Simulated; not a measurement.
Clean, relaxed (001) surface of GaN, space group P6_3mc (No. 186) (top face towards +c; held atoms: 1, 2, 3, 4, 5, 6, 7, 8, 9, 10, 11, 12, 13, 14, 15, 16):

```yaml
crystal:
  lattice:
    - [6.39313, 0.00000, 0.00000]
    - [-3.19656, 5.53661, 0.00000]
    - [0.00000, 0.00000, 24.45548]
  atoms:
    - { symbol: N, position: [0.16667, 0.33333, 0.32713] }
    - { symbol: N, position: [0.16667, 0.83333, 0.32713] }
    - { symbol: N, position: [0.66667, 0.33333, 0.32713] }
    - { symbol: N, position: [0.66667, 0.83333, 0.32713] }
    - { symbol: Ga, position: [0.33333, 0.16667, 0.35340] }
    - { symbol: Ga, position: [0.33333, 0.66667, 0.35340] }
    - { symbol: Ga, position: [0.83333, 0.16667, 0.35340] }
    - { symbol: Ga, position: [0.83333, 0.66667, 0.35340] }
    - { symbol: N, position: [0.33333, 0.16667, 0.43362] }
    - { symbol: N, position: [0.33333, 0.66667, 0.43362] }
    - { symbol: N, position: [0.83333, 0.16667, 0.43362] }
    - { symbol: N, position: [0.83333, 0.66667, 0.43362] }
    - { symbol: Ga, position: [0.16667, 0.33333, 0.45989] }
    - { symbol: Ga, position: [0.16667, 0.83333, 0.45989] }
    - { symbol: Ga, position: [0.66667, 0.33333, 0.45989] }
    - { symbol: Ga, position: [0.66667, 0.83333, 0.45989] }
    - { symbol: N, position: [0.16667, 0.33333, 0.54286] }
    - { symbol: N, position: [0.16667, 0.83333, 0.54286] }
    - { symbol: N, position: [0.66667, 0.33333, 0.54286] }
    - { symbol: N, position: [0.66667, 0.83333, 0.54286] }
    - { symbol: Ga, position: [0.33333, 0.16667, 0.56574] }
    - { symbol: Ga, position: [0.33333, 0.66667, 0.56574] }
    - { symbol: Ga, position: [0.83333, 0.16667, 0.56574] }
    - { symbol: Ga, position: [0.83333, 0.66667, 0.56574] }
    - { symbol: N, position: [0.33333, 0.16667, 0.65010] }
    - { symbol: N, position: [0.33333, 0.66667, 0.65010] }
    - { symbol: N, position: [0.83333, 0.16667, 0.65010] }
    - { symbol: N, position: [0.83333, 0.66667, 0.65010] }
    - { symbol: Ga, position: [0.16667, 0.33333, 0.67391] }
    - { symbol: Ga, position: [0.16667, 0.83333, 0.67391] }
    - { symbol: Ga, position: [0.66667, 0.33333, 0.67391] }
    - { symbol: Ga, position: [0.66667, 0.83333, 0.67391] }
```

All numbers below come from DFT PBE+D3(BJ), scalar-relativistic, plane waves, PAW. Settings: cutoff 420 eV, Γ-centred mesh 3×3×1 on the computed 35-atom cell, Gaussian smearing of 0.05 eV; no spin polarisation. A dipole correction removes the field between periodic images along c.

CO2 is put on the top face, one molecule per 35.4 Å², and relaxed from 2 starts; the cell is lengthened along c to keep the vacuum. E_ads is per molecule, from the clean relaxed slab and the free relaxed molecule; negative means bound; no zero-point or thermal terms, forces under 0.04 eV/Å, and the free molecule is spin-polarised where open-shell. Heights count from the highest slab atom. Δp counts per cell along +c.

```json
{"start": "flat, lowest atom O over a hollow N-Ga site", "E_ads (eV)": "-0.91", "molecule": "whole", "lowest atom's height (Å)": "2.06", "shortest contact": "O–Ga 3.09 Å", "Δφ top (eV)": "-0.64", "Δp (e·Å)": "+0.137"}
{"start": "heteroatom down, lowest atom O over a hollow N-Ga site", "E_ads (eV)": "-0.91", "molecule": "whole", "lowest atom's height (Å)": "1.67", "shortest contact": "O–Ga 3.17 Å", "Δφ top (eV)": "-0.55", "Δp (e·Å)": "+0.120"}
```

Each end is the local minimum that its start leads to. This ideal cut of an insulator has dangling bonds and is metallic here; real surfaces reconstruct or are passivated, and bind more weakly.

Spin polarisation was left out, and a magnetic state may lie lower.

Wall time of the runs, where recorded: PBE+D3(BJ) cell relaxation (4 atoms), 4.7 s on 8 threads; PBE+D3(BJ) single point (3 runs, 3 to 35 atoms), 2.4 to 72 s each on 4 threads; PBE+D3(BJ) relaxation (3 runs, 32 to 35 atoms), 62 s to 11 min each on 4 threads. They ran on various AMD EPYC, Arm Neoverse and Intel Xeon processors. Launch command of the longest: `dft run input.yaml --threads 4 --pin off --max-ram 10240MiB --backend cpu --events-out ev --progress --plain --runs-dir out`. Each time covers all that its run computed. The hosts were shared, so the times are rough. The program was a development build.
